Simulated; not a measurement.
# VOF3: field gradients at two levels of theory

Cell: a Materials Project structure (computed, not necessarily an observed phase).

```cif
data_VOF3
_symmetry_space_group_name_H-M 'Pnc2'
_symmetry_Int_Tables_number 30
_cell_length_a 4.8556
_cell_length_b 5.1130
_cell_length_c 11.7944
_cell_angle_alpha 90.000
_cell_angle_beta 90.000
_cell_angle_gamma 90.000
loop_
_atom_site_label
_atom_site_type_symbol
_atom_site_symmetry_multiplicity
_atom_site_Wyckoff_symbol
_atom_site_fract_x
_atom_site_fract_y
_atom_site_fract_z
V1 V 2 a 0.0000 0.0000 0.0941
V2 V 2 b 0.5000 0.0000 0.9292
O O 4 c 0.2892 0.1710 0.0425
F9 F 4 c 0.3733 0.2172 0.8249
F10 F 4 c 0.8557 0.2248 0.1873
F11 F 4 c 0.7957 0.2324 0.9499
```

One atom of each set is listed.

First run. Method: Kohn–Sham DFT, PBE, plane waves and PAW, scalar-relativistic, 420 eV cutoff, Γ-centred 5×5×2 k-points, Fermi–Dirac smearing 0.02 eV.

| site | V_zz (10²¹ V/m²) | η |
| --- | --- | --- |
| V1 | -11.75 | 0.05 |
| V2 | 4.74 | 0.07 |
| O | -2.73 | 0.82 |
| F9 | 6.91 | 0.50 |
| F10 | 7.49 | 0.48 |
| F11 | 7.18 | 0.10 |

Second run. The same atoms and settings, except that the functional is r2SCAN and the cutoff is 500 eV.

Question: What does the second run give?

Answer: 

```
site    V_zz     η  change of V_zz
  V1  -11.69  0.05           +0.06
  V2    4.75  0.07           +0.01
   O   -3.10  0.85           -0.37
  F9    7.50  0.47           +0.59
 F10    8.16  0.44           +0.67
 F11    7.64  0.09           +0.46
```

The largest change of V_zz is on F10, from 7.49 to 8.16. In per cent, |V_zz| changes by -1 to 0 on V, +13 on O, +6 to +9 on F (all sites that start above 0.5).

For the first run: The largest force is 0.9 eV/Å, so the atoms aren't at the calculated equilibrium and relaxing them would move these values.
For the second run: At this cell the r2SCAN pressure is -7 GPa, so with r2SCAN the cell would shrink if it were relaxed. The entry's cell may itself be off. The largest force is 1.3 eV/Å, so the atoms aren't at the calculated equilibrium and relaxing them would move these values.

Run times: of two timed runs behind this (inputs of 20 atoms), the shorter took 65 s of wall time and the longer 2.3 min, on one thread of Arm Neoverse V2. Launch command: `dft run input.yaml --threads 1 --pin off --max-ram 2560MiB --backend cpu --events-out ev --progress --plain --runs-dir out`. The hosts were shared, so the times are rough. The program was a development build.
